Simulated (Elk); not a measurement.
**Core levels of HgSe**

```yaml
crystal:
  lattice:
    - [0.00000, 3.09633, 3.09633]
    - [3.09633, 0.00000, 3.09633]
    - [3.09633, 3.09633, 0.00000]
  atoms:
    - { symbol: Hg, position: [0.00000, 0.00000, 0.00000] }
    - { symbol: Se, position: [0.25000, 0.25000, 0.25000] }
```

Atom numbers follow the list: Hg1, Se2.

The conventional cell has a = 6.193 Å, b = 6.193 Å, c = 6.193 Å, α = 90.00°, β = 90.00°, γ = 90.00°. Hg (atom 1) has 4 Se at 2.68 Å as nearest neighbours. Se (atom 2) has 4 Hg at 2.68 Å as nearest neighbours.

The cell is the one relaxed in the Materials Project (mp-820), not relaxed further here; entries there can be hypothetical.

The calculation used DFT, PBE, all-electron APW+lo, Dirac cores, scalar-relativistic bands in Elk 11.2.3 with local patches.

Settings: a Γ-centred 9×9×9 k mesh, Fermi–Dirac smearing of 0.0816 eV, R·Kmax = 8 on the mean sphere radius, lmax = 10, no spin polarisation; no run of a second program bears this one out, and levels, gaps and moments can depend on Elk's basis and start.

Levels are Kohn–Sham eigenvalues in eV below the Fermi level. Cores are solved by the Dirac equation on point nuclei, without Breit or QED terms; the bands are scalar-relativistic. These are initial-state values: measured binding energies are usually larger (except deep s levels of the heaviest atoms), while splittings and shifts carry over better.

Se2 (sphere radius 2.15 bohr, 31.69 e inside): 1s 12495.5, 2s 1600.88, 2p1/2 1435.54, 2p3/2 1393.78, 3s 207.83, 3p1/2 151.29, 3p3/2 145.42

Task: List the core levels of Hg1.

Result: 1s 83046.3, 2s 14703.7, 2p1/2 14104.6, 2p3/2 12156.5, 3s 3486.5, 3p1/2 3217.2, 3p3/2 2785.7, 3d3/2 2341.2, 3d5/2 2248.7, 4s 764.08, 4p1/2 648.74, 4p3/2 544.54, 4d3/2 356.35, 4d5/2 336.93, 4f5/2 94.78, 4f7/2 90.58, 5s 114.50.

Task: What are the spin–orbit splittings of the core shells of Hg1?

Result: 2p 1948.1 eV, 3p 431.5 eV, 3d 92.5 eV, 4p 104.2 eV, 4d 19.4 eV, 4f 4.2 eV.

Shifts from these values (positive: deeper below the Fermi level) under changes of the run:

```tsv
change	Hg1 1s (eV)	Hg1 5s (eV)	Se2 1s (eV)	Se2 3p3/2 (eV)
functional revPBE	?	-0.02	+0.79	+0.02
functional PBEsol	-28.91	+0.04	?	-0.18
```

Task: Give the missing entry: row "functional revPBE", column "Hg1 1s (eV)".

Result: +1.94.

Task: Fill in "Se2 1s (eV)" for the row "functional PBEsol".

Result: -9.73.

Cost: 3 timed runs behind this (inputs of 2 atoms) took 94 s to 2 min of wall time each, on one thread (processor not recorded). Launch command of the longest: `OMP_NUM_THREADS=1 elk`.
